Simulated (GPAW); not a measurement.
The system is InAs.

```
CELL_PARAMETERS angstrom
4.31140 0.00000 0.00000
-2.15570 3.73378 0.00000
0.00000 0.00000 7.08879
ATOMIC_POSITIONS crystal
In 0.33333 0.66667 0.00059
In 0.66667 0.33333 0.50059
As 0.33333 0.66667 0.37491
As 0.66667 0.33333 0.87491
```

Measurements of this composition are mostly on another form, of space group No. 216.

Base run:

| Item | Value |
| --- | --- |
| Program | GPAW 26.7.0 |
| Functional | PBE |
| Potentials or basis | GPAW PAW data sets (gpaw-data 1.2.1) |
| Cutoff | 500 eV |
| Basis | pw |
| k mesh | 6 × 6 × 3 |
| Occupations | fermi-dirac, width 0.05 eV |
| Spin | no spin polarisation |

Its results: pressure 1.4 GPa; largest force 0.016 eV/Å.

Question: The run is repeated on the same cell with these changes: potentials or basis from GPAW PAW data sets (gpaw-data 1.2.1) to JTH PAW 2.0, PBE; cutoff from 500 eV to 600 eV; k mesh from 6 × 6 × 3 to 5 × 5 × 3; valence electrons from 36 to 56. What comes out?

Answer: Pressure 1.9 GPa; largest force 0.022 eV/Å.

Caveats: the cutoff is short for stress and forces, so pressures can be off by a GPa or more (some runs); the program truncates these outside data sets (some runs).

Wall time of the runs with 4 atoms in the input: PBE single point, 22 s on one thread of AMD EPYC 7B13 (Zen 3); PBE band structure, 1.7 min on one thread of AMD EPYC 9B45 (Zen 5). The times give a sense of scale, and aren't a controlled comparison. The hosts were shared with other jobs, which can slow a run.
